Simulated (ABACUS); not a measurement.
Sn2Pt: equation of state with PBE

Sn2Pt:

```
Pt Sn
1.0
     0.00000    3.21250    3.21250
     3.21250    0.00000    3.21250
     3.21250    3.21250    0.00000
Pt Sn
1 2
Direct
  0.00000 0.00000 0.00000
  0.75000 0.75000 0.75000
  0.25000 0.25000 0.25000
```

```json
{"Program": "ABACUS 3.10.1", "Task": "equation of state", "Functional": "PBE", "Potentials or basis": "PseudoDojo NC SR 0.4.1 PBE standard", "Cutoff": "1143 eV", "Density cutoff": "4572 eV", "Basis": "plane waves", "k mesh": "7 × 7 × 7", "Occupations": "fermi-dirac, width 0.05 eV", "Spin": "no spin polarisation"}
```

The equilibrium volume is 23.48 Å³/atom (rough: see the caveat). The bulk modulus is 97 GPa (rough).

Energy against volume, from the lowest point:
```
volume (Å³/atom)  energy (meV/atom)
          20.776             119.22
          21.218              80.04
          21.660              49.71
          22.102              27.34
          22.544              12.10
          22.986               3.22
          23.428               0.00
```

All runs of the series together: 2.6 min on 4 threads of Intel(R) Xeon(R) Platinum 8259CL CPU @ 2.50GHz (Skylake/Cascade Lake) (shared host).

Caveat: the minimum lies near or beyond the end of the volumes run. Spin-orbit coupling is left out, which matters for the levels of Pt.
